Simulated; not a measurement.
Level of theory: DFT PBE, scalar-relativistic, plane waves, PAW. All cells share a 420 eV cutoff and Γ-centred k meshes spaced about 0.3 Å⁻¹ or finer (0.25 for metals, 2π included). No spin polarisation. Cell and atoms relax within the symmetry of the start, first on a coarse mesh.

One candidate of a structure search for YPO4 was built on the sites of a database cell of BaCaI4 (Imma), with a guessed size:

Space group Imma (No. 74). a = 6.888 Å, b = 7.634 Å, c = 7.587 Å, α = 90.00°, β = 90.00°, γ = 90.00°
```json
{"atom": "Y", "site": "4d", "symmetry": ".2/m.", "x": "0.2500", "y": "0.2500", "z": "0.7500"}
{"atom": "P", "site": "4e", "symmetry": "mm2", "x": "0.5000", "y": "0.2500", "z": "0.2295"}
{"atom": "O", "site": "8h", "symmetry": "m..", "x": "0.0000", "y": "0.5671", "z": "0.2685"}
{"atom": "O", "site": "8i", "symmetry": ".m.", "x": "0.2699", "y": "0.7500", "z": "0.5362"}
```

Question: Where does the relaxation end?

Answer: It goes from Imma at 16.6 Å³/atom to Imma at 12.3 Å³/atom. Conventional cell: a = 5.383 Å, b = 7.577 Å, c = 7.259 Å. Y is surrounded by 6 O at 2.27–2.36 Å; P is surrounded by 4 O at 1.54–1.57 Å; O on its first site is surrounded by 1 P at 1.57 Å and 2 Y at 2.36 Å; O on its second site is surrounded by 1 P at 1.54 Å and 1 Y at 2.27 Å.

```
Y P O
1.0
    -2.69163    3.78856    3.62966
     2.69163   -3.78856    3.62966
     2.69163    3.78856   -3.62966
Y P O
2 2 8
Direct
  0.50000 0.50000 0.00000
  0.00000 0.50000 0.50000
  0.16650 0.91650 0.25000
  0.83350 0.08350 0.75000
  0.71466 0.20855 0.99389
  0.77586 0.19769 0.57816
  0.88047 0.80231 0.07816
  0.71466 0.72077 0.50611
  0.28534 0.27923 0.49389
  0.22414 0.80231 0.42184
  0.11953 0.19769 0.92184
  0.28534 0.79145 0.00611
```

Question: Compare it with the best structure found for YPO4 at this level.

Answer: It lies 101 meV/atom above the lowest cell, into which a cell as deposited in COD also relaxes. That cell is of the zircon type. Space group I4_1/amd (No. 141), tetragonal, a = 6.977 Å, c = 6.054 Å. Around Y lie 8 O at 2.34–2.39 Å and 2 P at 3.03 Å; around P lie 4 O at 1.56 Å and 2 Y at 3.03 Å; around O lie 1 P at 1.56 Å and 2 Y at 2.34–2.39 Å. Counting O atoms around P and Y (those within 1.25 times the shortest such distance or 1.15 times the sum of covalent radii), the guess's end has Y 6, P 4 and the lowest cell has Y 8, P 4. The lowest cell has 12.3 Å³/atom and a gap of 5.89 eV on its mesh, against a gap of 4.80 eV for the guess's end.

Kohn–Sham gaps at this level usually fall short of measured ones. The guess's end is held by its symmetry and can be a saddle point. Forms with larger cells weren't tried and may lie lower. Some types were kept out of the candidates beforehand, so the set may lack a known form.

Run times: 5 of the runs behind this (PBE cell relaxation; inputs of 12 atoms) took 2.2 to 3.9 min of wall time each (median 2.8 min), on one thread of Arm Neoverse N1. Launch command: `dft run input.yaml --threads 1 --pin off --max-ram 2560MiB --backend cpu --events-out ev --progress --plain --runs-dir out`. The hosts were shared, so the times are rough. The program was a development build.
